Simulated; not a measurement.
Computed with an electronic-structure code, DFT PBE, scalar-relativistic, plane waves, PAW. All cells share a 420 eV cutoff and Γ-centred k meshes spaced at most about 0.3 Å⁻¹ (about 0.25 or finer for metals, 2π included). No spin polarisation in the final relaxations.

These are static total energies at zero pressure.

Two forms of Ca3GeN were relaxed alike.

A.

```
Ca Ge N
1.0
     3.84417    0.00000    0.00000
    -1.92208    3.32915    0.00000
     0.00000    0.00000   10.58919
Ca Ge N
3 1 1
Direct
  0.00000 0.00000 0.31430
  0.66667 0.33333 0.00000
  0.00000 0.00000 0.68570
  0.33333 0.66667 0.50000
  0.66667 0.33333 0.50000
```

B.

```
Ca Ge N
1.0
     6.42644    0.00000    0.00000
    -3.21322    5.56546    0.00000
     0.00000    0.00000    3.80418
Ca Ge N
3 1 1
Direct
  0.50000 0.00000 0.00000
  0.00000 0.50000 0.00000
  0.50000 0.50000 0.00000
  0.00000 0.00000 0.50000
  0.00000 0.00000 0.00000
```

Task: Which form is favoured at zero pressure, and by what margin per atom?

Result: A is lower, by 0.36 eV/atom. A has space group P-6m2 (No. 187), 27.1 Å³/atom and no gap on its mesh; B has space group P6/mmm (No. 191), 27.2 Å³/atom and no gap. The shortest distance is 2.22 Å (Ge–N) in A and 1.90 Å (Ge–N) in B. In A, Ca on a site of symmetry 3m has 3 Ge at 2.97 Å, 3 N at 2.97 Å and 10 Ca at 3.84–4.00 Å; around Ge lie 3 N at 2.22 Å and 6 Ca at 2.97 Å; around N lie 3 Ge at 2.22 Å and 6 Ca at 2.97 Å; 1 more site not described. In B, around Ca lie 2 N at 3.21 Å, 4 Ca at 3.21 Å, 4 Ge at 3.73 Å and 2 Ca at 3.80 Å; Ge is surrounded by 2 N at 1.90 Å and 12 Ca at 3.73 Å; N has 2 Ge at 1.90 Å and 6 Ca at 3.21 Å. Both come from invented guesses. A third cell relaxed alike, in Pm-3m (a cell as deposited in COD), lies 0.74 eV/atom below the lower of the two.

A magnetic state wasn't ruled out in cells without spin, among them P-6m2, P6/mmm. Cells relaxed within their symmetry can be saddle points.

Run times: 3 of the runs behind this (PBE cell relaxation; inputs of 5 atoms) took 11 to 37 s of wall time each, on one thread of AMD EPYC 9R45 (Zen 5). Launch command: `dft run input.yaml --threads 1 --pin off --max-ram 2560MiB --backend cpu --events-out ev --progress --plain --runs-dir out`. The hosts were shared, so the times are rough. The program was a development build.
